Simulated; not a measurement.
## ScS: relaxation of cell and atoms with BLYP+D4

Crystal: ScS.

```
Sc S
1.0
     0.00000    2.58300    2.58300
     2.58300    0.00000    2.58300
     2.58300    2.58300    0.00000
Sc S
1 1
Direct
  0.50000 0.50000 0.50000
  0.00000 0.00000 0.00000
```

```yaml
Program: an electronic-structure code
Task: relaxation of cell and atoms
Functional: BLYP
Dispersion: D4
Potentials_or_basis: built-in PAW
Cutoff: "420 eV (not typed: the program's choice for these potentials)"
k_mesh: 9 × 9 × 9
Occupations: fermi-dirac, width 0.05 eV
Spin: no spin polarisation
```

| Property | Result |
| --- | --- |
| Relaxed volume | 17.38 Å³/atom |
| Relaxed cell | a = 3.663 Å, b = 3.663 Å, c = 3.663 Å, α = 60.00°, β = 60.00°, γ = 60.00° |
| Space group after relaxing (to 0.05 Å) | Fm-3m (No. 225) |
| Energy gained by relaxing | 0.4 meV/atom |
| Ionic steps | 4 |
| Pressure after relaxing | 0.0 GPa |

The path:
```csv
step,energy change (eV),largest force (eV/Å),volume (Å³)
1,0.0000,0.0000,34.47
2,-0.0007,0.0000,34.77
3,-0.0007,0.0000,34.75
4,-0.0008,0.0000,34.75
```

Final structure:
```
Sc S
1.0
     0.00000    2.59013    2.59013
     2.59013    0.00000    2.59013
     2.59013    2.59013    0.00000
Sc S
1 1
Direct
  0.50000 0.50000 0.50000
  0.00000 0.00000 0.00000
```

Wall time 3 s on 2 threads of Arm Neoverse V1, with other jobs on the host, peak memory 0.31 GiB.

Caveat: the plane-wave basis is chosen anew once the cell has moved, so the energies of steps on either side of that aren't comparable; the PAW data sets come from PBE, with cores solved anew for the run's functional, which leaves a small shift of forces and pressure. Zero-point motion and thermal expansion aren't in these numbers.
